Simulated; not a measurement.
# BAs, space group P6_3mc: a convergence test of the k-point mesh

Run with the Python package of the program (0.2.0).

The script, `run_kconv.py`:
```python
import argparse
import warnings

import dft as az
from ase import Atoms
from tabulate import tabulate

parser = argparse.ArgumentParser(description="Convergence of BAs with the k-point mesh.")
parser.add_argument("--functional", required=True, help="exchange-correlation functional")
parser.add_argument("--ecut", type=float, default=510.0, help="plane-wave cutoff (eV)")
parser.add_argument("--filling", default="fixed", help="how the bands are filled")
args = parser.parse_args()

warnings.simplefilter("ignore", az.DeckWarning)

atoms = Atoms(
    ["B", "B", "As", "As"],
    scaled_positions=[
        (1 / 3, 2 / 3, 0.374676),
        (2 / 3, 1 / 3, 0.874676),
        (1 / 3, 2 / 3, 0.000323),
        (2 / 3, 1 / 3, 0.500323),
    ],
    cell=[
        (3.390934, 0.0, 0.0),
        (-1.695467, 2.936635, 0.0),
        (0.0, 0.0, 5.609546),
    ],
    pbc=True,
)
bas = az.Crystal.from_ase(atoms)

model = bas.calculation()
model = model.functional(args.functional)
model = model.basis(args.ecut)
model = model.occupations(args.filling)

rows = []
for value in [0.8, 0.6, 0.5, 0.4, 0.33]:
    data = model.kpoints(spacing=value).run(threads=1).report
    rows.append((value, data["free_energy_ev"] / len(data["lattice"]["sites"]), data["n_iterations"], data["n_kpoints"]))

print(tabulate(rows, headers=["spacing (1/A)", "F/atom (eV)", "iterations", "k-points"], floatfmt=".4f", tablefmt="plain"))

for row in rows[:-1]:
    shift = 1000 * (row[1] - rows[-1][1])
    print(f"{row[0]}: {shift:+.2f} meV/atom" + ("  (within 5 meV)" if abs(shift) < 5 else ""))
```

```console
$ python run_kconv.py --functional pbe
  spacing (1/A)    F/atom (eV)    iterations    k-points
         0.8000     -2505.8815             7           6
         0.6000     -2506.0000             6           8
         0.5000     -2506.0268             7          10
         0.4000     -2506.0370             6          14
         0.3300     -2506.0422             6          24
0.8: +160.79 meV/atom
0.6: +42.24 meV/atom
0.5: +15.41 meV/atom
0.4: +5.25 meV/atom
```

Reading the output:
- This cell is a computed structure, which may not be the phase found in nature.
- Shifts are counted from the finest mesh, which is itself no proven limit.
- The whole script took 8.3 s on 1 thread of Arm Neoverse V1, with other jobs on the host, peak memory 0.4 GiB.
